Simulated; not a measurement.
P on a Ti site in SrTiO3, calculated

All numbers are calculated (PBEsol, collinear spin, no spin-orbit coupling; PAW set soft_2, 420 eV, k-mesh 3×3×3), not measured.

The relaxed host crystal (Kohn–Sham gap 1.85 eV):

```
Sr Ti O
1.0
     3.89114    0.00000    0.00000
     0.00000    3.89114    0.00000
     0.00000    0.00000    3.89114
Sr Ti O
1 1 3
Cartesian
  0.0000 0.0000 0.0000
  1.9456 1.9456 1.9456
  1.9456 0.0000 1.9456
  1.9456 1.9456 0.0000
  0.0000 1.9456 1.9456
```

Supercell of 35 atoms, rows of the matrix [[-1,1,-1],[2,1,0],[0,-2,-1]] times the cell vectors; P on a Ti site at (0.500, 0.500, 0.500) in fractions of the cell above. Atoms are relaxed at the host's cell. The cell loses 1 of its 7 Ti, so this is a heavily doped crystal.

How does the lattice relax around the defect, and where do the electrons go?

Distances from the P atom (Å), by shell of the perfect crystal:

```csv
shell,perfect crystal,"relaxed, charge 0"
6 O,1.95,1.76
```

```tsv
charge	moment of the cell (μB)	moment on P (μB)	gap of the cell on the mesh (eV)	carriers
0	0.33	0.00	0.00	in a band of the host or near its edge
```

On this mesh the host's own supercell has a gap of 1.91 eV.

At charge 0 a carrier lies in a band of the host or at its edge (levels aligned by the semicore states), so it isn't shown to be bound to the defect (semilocal functionals spread carriers too far and can miss a bound one), and no level is taken from that state.

No formation energy is given, since the neutral cell holds a carrier in a band.

Caveats: semilocal functionals make gaps too small, which shifts levels too; small supercell, so energies and levels can be off by tenths of an eV; the atoms kept the symmetry of the start, so a distorted state could lie lower.

Time and hardware: 5 of the runs behind this took 1.5 s to 1.8 min of wall time each (median 7.1 s), on 8 threads of AMD EPYC 7B13 (Zen 3). Of these: PBEsol cell relaxation (5 atoms), 3.1 s; PBEsol single point (35 atoms), 7.1 s; PBEsol phonon run, 16 s; PBEsol relaxation (35 atoms), 1.8 min. Launch command: `dft run input.yaml --threads 8 --pin off --max-ram 16384MiB --backend cpu --events-out ev --progress --plain --runs-dir out`. This isn't a like-for-like benchmark. The machines were shared, so the times are rough. The program was a development build.
